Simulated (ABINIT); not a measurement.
# SiO2 (P3_121) in ABINIT: single point with PBE

Aim: the single point of SiO2 with PBE.

Everything below comes from runs of ABINIT 10.8.3 (patched build). Logs are shortened: lines on timing, memory, paths and dates and some standing lists are left out, and cuts for length are marked. The log counts tension as positive stress, the text compression.

### Step 1. The undisturbed crystal

The structure is trigonal, space group P3_121 (No. 152). Conventional cell: a = 4.915 Å, b = 4.915 Å, c = 5.431 Å, α = 90.00°, β = 90.00°, γ = 120.00°. Si (site symmetry 2) is surrounded by 4 O at 1.61 to 1.62 Å. Around O (site symmetry 1) lie 2 Si at 1.61 to 1.62 Å.

The cell comes from a database or a generator and needn't be the stable form of this composition.

### Step 2. Single point, PBE (atoms moved at random, drawn with an rms of 0.05 Å)

File run.abi:

```
# Pseudopotentials
pp_dirpath "./"
pseudos "Si.GGA_PBE-JTH.xml, O.GGA_PBE-JTH.xml"

# Structure
acell 3*1.0
rprim
     9.2879399858     0.0000000000     0.0000000000
    -4.6439699930     8.0435919766     0.0000000000
     0.0000000000     0.0000000000    10.2636716550
ntypat 2
znucl 14 8
natom 9
typat 1 1 1 2 2 2 2 2 2
xred
     0.4725800000     0.0054010000     0.3325490000
    -0.0016270000     0.4710350000     0.6643020000
     0.5277870000     0.5368860000     0.0027550000
     0.8575330000     0.6065630000     0.8853780000
     0.7306570000     0.1464890000     0.5470290000
     0.4025930000     0.2642810000     0.2150790000
     0.1497310000     0.7230090000     0.4449390000
     0.5837540000     0.8527640000     0.1207260000
     0.2653420000     0.4047100000     0.7864300000
chkprim 0
chksymtnons 0
tolsym 1.0e-6

# Plane-wave basis
ecut 23.0
pawecutdg 45.0
pawxcdev 0
pawovlp 30

# k points
kptopt 1
ngkpt 6 6 5
nshiftk 1
shiftk 0.0 0.0 0.0

# Exchange and correlation
ixc 11

# Bands and occupations
nband 30
occopt 3
tsmear 0.05 eV

# SCF cycle
nstep 100
tolvrs 1.0e-9

# Output
iomode 3
prtwf 0
prtden 0
prteig 0
prtebands 0
```

Potentials or basis: JTH PAW PBE v2.0.

The run is started by

```console
$ abinit run.abi > log 2>&1
```

run.abo:

```text
.Version 10.8.3 of ABINIT
 Symmetries : space group P1 (#  1); Bravais aP (primitive triclinic)
================================================================================
 Values of the parameters that define the memory need of the present run
     intxc =       0    ionmov =       0      iscf =      17    lmnmax =       8
     lnmax =       4     mgfft =      48  mpssoang =       2    mqgrid =    3100
     natom =       9  nloc_mem =       2    nspden =       1   nspinor =       1
    nsppol =       1      nsym =       1    n1xccc =       1    ntypat =       2
    occopt =       3   xclevel =       2
       mpw =        4074          nfft =       97200          nkpt =          92
 PAW method is used; the additional fine FFT grid is defined by:
   mgfftf=        64    nfftf =    230400
================================================================================
================================================================================

--------------------------------------------------------------------------------
------------- Echo of variables that govern the present computation ------------
--------------------------------------------------------------------------------
 -outvars: echo values of preprocessed input variables --------
            acell      1.0000000000E+00  1.0000000000E+00  1.0000000000E+00 Bohr
              amu      2.80855000E+01  1.59994000E+01
          chkprim           0
      chksymtnons           0
             ecut      2.30000000E+01 Hartree
                       outvar_i_n : Printing only first  50 k-points.
              ixc          11
                       outvar_i_n : Printing only first  50 k-points.
         kptrlatt        6    0    0      0    6    0      0    0    5
          kptrlen      5.13183583E+01
            natom           9
            nband          30
            ngfft          45      45      48
          ngfftdg          60      60      64
             nkpt          92
            nstep         100
             nsym           1
           ntypat           2
                       prtocc : prtvol=0, do not print more k-points.
           occopt           3
        pawecutdg      4.50000000E+01 Hartree
          pawovlp      3.0000000000E+01
         pawxcdev           0
           prtden           0
        prtebands           0
           prteig           0
            prtwf           0
            rprim      9.2879399858E+00  0.0000000000E+00  0.0000000000E+00
                      -4.6439699930E+00  8.0435919766E+00  0.0000000000E+00
                       0.0000000000E+00  0.0000000000E+00  1.0263671655E+01
          spgroup           1
           tolsym      1.00000000E-06
           tolvrs      1.00000000E-09
           tsmear      1.83746611E-03 Hartree
            typat      1  1  1  2  2  2  2  2  2
           useylm           1
                       outvars : Printing only first  50 k-points.
[... 248 lines left out ...]
 prteigrs : prtvol=0 or 1, do not print more k-points.

--- !EnergyTerms
iteration_state     : {dtset: 1, }
comment             : Components of total free energy in Hartree
kinetic             :  5.17918235462643E+01
hartree             :  3.88525349855078E+01
xc                  : -2.52770240830982E+01
Ewald energy        : -6.97383833674805E+01
psp_core            :  2.61340821962017E+00
local_psp           : -1.19410088066556E+02
PAW spherical_terms :  1.18516930579253E+01
internal            : -1.09316035707817E+02
'-kT*entropy'       : -1.04717286043745E-13
total_energy        : -1.09316035707817E+02
total_energy_eV     : -2.97464087052485E+03
...

--- !EnergyTermsDC
iteration_state     : {dtset: 1, }
comment             : '"Double-counting" decomposition of free energy'
band_energy         : -1.01708520664606E+01
Ewald energy        : -6.97383833674805E+01
psp_core            :  2.61340821962017E+00
xc_dc               : -3.54839827402379E+01
PAW spherical_terms :  3.46377310623916E+00
internal            : -1.09316036848320E+02
'-kT*entropy'       : -1.04717286043745E-13
total_energy_dc     : -1.09316036848320E+02
total_energy_dc_eV  : -2.97464090155952E+03
...

--- !EnergyTermsWithPAWCore
iteration_state     : {dtset: 1, }
comment             : 'Components of total free energy, including PAW core contributions'
Total energy        : -1.32213614959652E+03
Total energy DC     : -1.32213615073702E+03
Total energy (eV)   : -3.59771574364451E+04
Total energy DC (eV): -3.59771574674797E+04
...

 Cartesian components of stress tensor (hartree/bohr^3)
  sigma(1 1)= -6.51997501E-05  sigma(3 2)= -2.52247352E-05
  sigma(2 2)= -1.68754049E-04  sigma(3 1)= -2.63522853E-05
  sigma(3 3)= -7.12324485E-05  sigma(2 1)= -1.74961280E-05

-Cartesian components of stress tensor (GPa)         [Pressure=  2.9930E+00 GPa]
- sigma(1 1)= -1.91824288E+00  sigma(3 2)= -7.42137332E-01
- sigma(2 2)= -4.96491552E+00  sigma(3 1)= -7.75311000E-01
- sigma(3 3)= -2.09573099E+00  sigma(2 1)= -5.14753858E-01

== END DATASET(S) ==============================================================
================================================================================

 -outvars: echo values of variables after computation  --------
            acell      1.0000000000E+00  1.0000000000E+00  1.0000000000E+00 Bohr
           etotal     -1.0931603685E+02
            fcart     -1.0730409956E-02 -8.4797012942E-03 -2.9943261430E-03
                       1.1038970068E-03  9.1585887453E-03  2.8177824262E-02
                       8.3187677482E-03 -2.8372873558E-02 -7.9042180886E-03
                       2.6016294532E-02 -1.3157443829E-02 -2.4505921799E-02
                       2.3116220995E-03  2.9106779086E-04  7.6462523090E-03
                       1.4849264201E-03  7.6238364859E-03 -3.3037279920E-03
                      -6.2250748016E-03  3.7036479444E-03  2.6827934796E-03
                      -5.5576425069E-03  2.4667208643E-02  5.3070528041E-03
                      -1.6722380543E-02  4.5656690722E-03 -5.1057288316E-03
            rprim      9.2879399858E+00  0.0000000000E+00  0.0000000000E+00
                      -4.6439699930E+00  8.0435919766E+00  0.0000000000E+00
                       0.0000000000E+00  0.0000000000E+00  1.0263671655E+01
           strten     -6.5199750131E-05 -1.6875404855E-04 -7.1232448460E-05
                      -2.5224735193E-05 -2.6352285263E-05 -1.7496128026E-05
           xangst      2.3094418481E+00  2.2989278536E-02  1.8061737616E+00
                      -1.1655571957E+00  2.0049536781E+00  3.6080242075E+00
                       1.2746669872E+00  2.2852475090E+00  1.4963234631E-02
                       2.7241273740E+00  2.5818266537E+00  4.8087545375E+00
                       3.2311601995E+00  6.2352831392E-01  2.9710792293E+00
                       1.3292648890E+00  1.1249082616E+00  1.1681588171E+00
                      -1.0408595890E+00  3.0774773718E+00  2.4165976963E+00
                       7.7347805659E-01  3.6297776563E+00  6.5569926098E-01
                       3.0957897434E-01  1.7226422730E+00  4.2713381526E+00
             xred      4.7258000000E-01  5.4010000000E-03  3.3254900000E-01
                      -1.6270000000E-03  4.7103500000E-01  6.6430200000E-01
                       5.2778700000E-01  5.3688600000E-01  2.7550000000E-03
                       8.5753300000E-01  6.0656300000E-01  8.8537800000E-01
                       7.3065700000E-01  1.4648900000E-01  5.4702900000E-01
                       4.0259300000E-01  2.6428100000E-01  2.1507900000E-01
                       1.4973100000E-01  7.2300900000E-01  4.4493900000E-01
                       5.8375400000E-01  8.5276400000E-01  1.2072600000E-01
                       2.6534200000E-01  4.0471000000E-01  7.8643000000E-01
 Calculation completed.
```

Run time: 6.1 min. Hardware: 1 thread of AMD EPYC 9R45 (Zen 5), shared host; peak memory 0.38 GiB.

Results:

* Free energy: -2974.6409 eV
* Pressure: 3.0 GPa
* Largest force: 1.958 eV/Å
* Band gap on the k mesh: 5.81 eV, indirect (least direct gap 6.12 eV)

Forces in eV/Å, atoms in the order of the input:
```
Si  -0.552 -0.436 -0.154
Si   0.057  0.471  1.449
Si   0.428 -1.459 -0.406
O    1.338 -0.677 -1.260
O    0.119  0.015  0.393
O    0.076  0.392 -0.170
O   -0.320  0.190  0.138
O   -0.286  1.268  0.273
O   -0.860  0.235 -0.263
```

Caveat: an odd mesh through Γ misses points on the zone boundary, where band edges often lie; the atomic spheres overlap.
